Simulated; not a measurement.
# SmMg3, space group P6_3/mmc: a conversion between chain and input file

Program: the program's Python interface.

`smmg3.cif`
```cif
data_SmMg3
_cell_length_a 6.760441
_cell_length_b 6.760441
_cell_length_c 5.181030
_cell_angle_alpha 90.00000
_cell_angle_beta 90.00000
_cell_angle_gamma 120.00000
_symmetry_space_group_name_H-M 'P 1'
_symmetry_Int_Tables_number 1
loop_
_symmetry_equiv_pos_as_xyz
'x, y, z'
loop_
_atom_site_label
_atom_site_type_symbol
_atom_site_fract_x
_atom_site_fract_y
_atom_site_fract_z
Sm1 Sm    0.666667    0.333333    0.250000
Sm2 Sm    0.333333    0.666667    0.750000
Mg3 Mg    0.161494    0.322987    0.250000
Mg4 Mg    0.161494    0.838506    0.250000
Mg5 Mg    0.677013    0.838506    0.250000
Mg6 Mg    0.322987    0.161494    0.750000
Mg7 Mg    0.838506    0.161494    0.750000
Mg8 Mg    0.838506    0.677013    0.750000
```

Interactive session:
```pycon
>>> from pathlib import Path
>>> import dft as az
>>> from ase.io import read
>>> WIDTH_EV = 0.1
>>> FUNCTIONAL = 'pbesol'
>>> FORCE_TOL = 0.01
>>> atoms = read('smmg3.cif')
>>> smmg3 = az.Crystal.from_ase(atoms).moments(Sm=5)
>>> len(smmg3.resolved().sites)
8
>>> calculation = smmg3.calculation()
>>> calculation = calculation.pseudopotentials('paw')
>>> calculation = calculation.occupations(az.OccupationsMethod.FERMI_DIRAC, width=WIDTH_EV)
>>> calculation = calculation.functional(FUNCTIONAL).kpoints(4)
>>> calculation = calculation.spin('collinear').relax(force_tolerance=FORCE_TOL)
>>> Path('written.yaml').write_text(calculation.to_yaml())
873
>>> back = az.Calculation.from_yaml('written.yaml')
>>> print(back.to_python())
(
    az.Lattice.of(((6.760441, 0.0, 0.0), (-3.3802204999999987, 5.854713646785875, 0.0), (0.0, 0.0, 5.18103)))
    .atom("Sm", (0.666667, 0.333333, 0.25))
    .atom("Sm", (0.333333, 0.666667, 0.75))
    .atom("Mg", (0.16149399999999997, 0.322987, 0.25))
    .atom("Mg", (0.16149399999999994, 0.838506, 0.25))
    .atom("Mg", (0.677013, 0.838506, 0.25))
    .atom("Mg", (0.322987, 0.161494, 0.75))
    .atom("Mg", (0.838506, 0.161494, 0.75))
    .atom("Mg", (0.838506, 0.677013, 0.75))
    .moments({"Sm": 5.0})
    .calculation()
    .kpoints(4, 4, 4)
    .functional("pbesol")
    .pseudopotentials(kind="paw")
    .spin("collinear")
    .occupations(method="fermi_dirac", width=0.1)
    .relax(force_tolerance=0.01)
)
>>> print('same input:', back.to_yaml() == calculation.to_yaml())
same input: True
```

File `written.yaml` afterwards:
```yaml
crystal:
  lattice:
    - [6.760441, 0.0, 0.0]
    - [-3.3802204999999987, 5.854713646785875, 0.0]
    - [0.0, 0.0, 5.18103]
  atoms:
    - { symbol: Sm, position: [0.666667, 0.333333, 0.25] }
    - { symbol: Sm, position: [0.333333, 0.666667, 0.75] }
    - { symbol: Mg, position: [0.16149399999999997, 0.322987, 0.25] }
    - { symbol: Mg, position: [0.16149399999999994, 0.838506, 0.25] }
    - { symbol: Mg, position: [0.677013, 0.838506, 0.25] }
    - { symbol: Mg, position: [0.322987, 0.161494, 0.75] }
    - { symbol: Mg, position: [0.838506, 0.161494, 0.75] }
    - { symbol: Mg, position: [0.838506, 0.677013, 0.75] }
kpoints:
  mp_grid:
    grid: [4, 4, 4]
hamiltonian:
  xc: pbesol
  pseudopotentials:
    kind: paw
magnetization:
  spin_polarized: true
  per_species:
    Sm: 5.0
scf:
  occupations:
    method: fermi_dirac
    width: 0.1
relax:
  f_tol: 0.01
```

The input is only written out: it wasn't run, and its settings aren't tested. The structure comes from a database and needn't be a stable phase.

Time and hardware: the run behind this (8 atoms in its input) took 1.1 s of wall time on one thread of Intel Xeon Platinum 8488C (Sapphire Rapids). The host was shared with other jobs. The program was a development build.
